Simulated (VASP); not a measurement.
Runs of VASP 6.6.1 on BaO2. The structure is tetragonal, space group I4/mmm (No. 139). Conventional cell: a = 3.802 Å, b = 3.802 Å, c = 6.779 Å, α = 90.00°, β = 90.00°, γ = 90.00°. Around Ba (site symmetry 4/mmm) lie 10 O at 2.65 to 2.79 Å. Around O (site symmetry 4mm) lie 1 O at 1.48 Å. 

```tsv
task	level	spin	cell	k mesh	cutoff (eV)	gap on the mesh (eV)	pressure (GPa)	relaxed volume (Å³/atom)	largest force (eV/Å)
relaxation of cell and atoms	RPBE	off	relaxed	10 × 10 × 10	600	2.46	-0.1	(a)	0.01
band structure	RPBE	off	as given	10 × 10 × 10	520	2.30	(b)	-	0.44
band structure	revPBE	off	as given	10 × 10 × 10	520	(c)	-	-	-
band structure	BLYP	off	as given	10 × 10 × 10	520	2.35	-	-	-
relaxation of cell and atoms	revPBE	off	relaxed	10 × 10 × 10	600	2.41	0.1	17.98	-
```

Alike in all rows: potentials or basis VASP PAW PBE potentials, release 64 (Ba_sv, O); smearing fermi-dirac 0.05 eV.

Question: Fill in the values left out.

Answer: (a) 18.28; (b) 8.6; (c) 2.27.

Caveats: the PAW data sets were made with another functional, which shifts forces and pressure a little; spin-orbit coupling is left out, which moves the levels of the heavy elements; the volume moved by +12 % from the deposited cell, more than functionals usually miss (some runs); the volume moved by +10 % from the deposited cell, more than functionals usually miss (some runs).

A k mesh can miss the band edges, and the runs leave out spin-orbit coupling on Ba.

Wall time of the runs with 3 atoms in the input: BLYP band structure, 94 s; RPBE band structure, 1.8 min; revPBE band structure, 2.8 min; RPBE cell relaxation, 7.2 min; revPBE cell relaxation, 8.8 min. They ran on one MPI rank of Intel Xeon 6975P-C (Granite Rapids). Launch command: `mpirun -np 1 vasp_std > vasp.out`. The times give a sense of scale, and aren't a controlled comparison. The hosts were shared, so the times are rough.
